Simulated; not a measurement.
# How far is PAW off for NbN?

```
Nb N
1.0
     2.94000    0.00000    0.00000
    -1.47000    2.54611    0.00000
     0.00000    0.00000    2.79000
Nb N
1 1
Direct
  0.00000 0.00000 0.50000
  0.66667 0.33333 0.00000
```

Atom numbers follow the list: Nb1, N2.

The cell comes from COD entry 1539262, which wasn't checked; take it as a given geometry.

All numbers are computed: DFT, r2SCAN, PAW with the program's default frozen-core files, scalar-relativistic; DFT, r2SCAN, all-electron LAPW, scalar-relativistic.

For PAW: a Γ-centred 16×16×15 k mesh, Fermi–Dirac smearing of 0.05 eV, cutoff 500 eV, no spin polarisation; the PAW files were made with PBE, and the program remakes their frozen cores for this functional. LAPW targets a basis error of 0.25 meV/atom. The runs share mesh, smearing and spin set-up. Plane-wave (PAW) pressures include the program's estimate of the Pulay term.

Stress and pressure are positive in compression.

Levels count from the Fermi level.

PAW results:

```
                      quantity     PAW
                pressure (GPa)   15.15
               stress xx (GPa)    8.61
               stress zz (GPa)   28.22
highest filled level at A (eV)  -0.270
  lowest empty level at A (eV)   2.684
highest filled level at H (eV)  -0.319
  lowest empty level at H (eV)   4.128
highest filled level at Γ (eV)  -2.484
  lowest empty level at Γ (eV)   3.631
```

(1) What does all-electron LAPW give for the same quantities?

Answers

(1) 
| quantity | LAPW |
| --- | --- |
| pressure (GPa) | 15.16 |
| stress xx (GPa) | 8.63 |
| stress zz (GPa) | 28.21 |
| highest filled level at A (eV) | -0.272 |
| lowest empty level at A (eV) | 2.686 |
| highest filled level at H (eV) | -0.316 |
| lowest empty level at H (eV) | 4.139 |
| highest filled level at Γ (eV) | -2.482 |
| lowest empty level at Γ (eV) | 3.635 |

Of two timed runs behind this (inputs of 2 atoms), the shorter took 8.8 s of wall time and the longer 67 s, on one thread (processor not recorded). The program was a development build.
